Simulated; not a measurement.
## Calculated Sn-119 Mössbauer parameters for Mg₁₅Sn

Cell: a computed structure from the Materials Project (it need not be an observed phase), taken as it stands.

Space group P-6m2 (No. 187); a = 6.3386, c = 10.3275 Å, γ = 120.00°.

```csv
site,Wyckoff,site symmetry,x,y,z
Mg1,1a,-6m2,0.0000,0.0000,0.0000
Mg2,3k,mm2,0.9989,0.4995,0.5000
Mg3,3j,mm2,0.0004,0.5002,0.0000
Mg8,6n,.m.,0.1671,0.3342,0.2501
Mg14,2i,3m.,0.6667,0.3333,0.2498
Sn,1b,-6m2,0.0000,0.0000,0.5000
```

One atom of each set is listed.

All values are calculated (DFT, r2SCAN, plane waves and PAW, scalar-relativistic, 500 eV cutoff, Γ-centred 6×6×4 k-points, Fermi–Dirac smearing 0.05 eV), not measured.

Isomer shifts (against SnO₂) follow from the electron density at the nucleus, δ = α(ρ − ρ₀), with α = 0.093 mm s⁻¹ a₀³ and ρ₀ = 183072.84 a₀⁻³ from a line fitted to 8 measured compounds at this level of theory (rms miss 0.14 mm/s). ΔE_Q = ½eQV_zz(1 + η²/3)^½ with Q = -0.132 b for the 23.9 keV state.

(1) Give the isomer shift and quadrupole splitting of each Sn site.

## Answers

(1) 

| site | atoms | first shell | ρ − ρ₀ (a₀⁻³) | δ (mm/s) | ΔE_Q (mm/s) | η |
| --- | --- | --- | --- | --- | --- | --- |
| Sn | 1 | 12 Mg at 3.17 Å | 24.2 | 2.25 | -0.18 | 0.00 |

The shift of Sn is in the range of covalently or intermetallically bonded tin.

With no gap above 0.1 eV, as in a metal, the gradients can converge slowly in k. Without spin–orbit coupling (the program notes it for Sn) the gradients can shift by some per cent, and by up to a factor of two, as the program warns. With these PAW files V_zz is typically within 2 to 3 % of all-electron values, but misses above 10 % occur on Sn.

The run behind this (16 atoms in its input) took 3.2 min of wall time on one thread of Arm Neoverse V1. The command was `dft run input.yaml --threads 1 --pin off --max-ram 2560MiB --backend cpu --events-out ev --progress --plain --runs-dir out`. The host was shared, so the time is rough. The program was a development build.
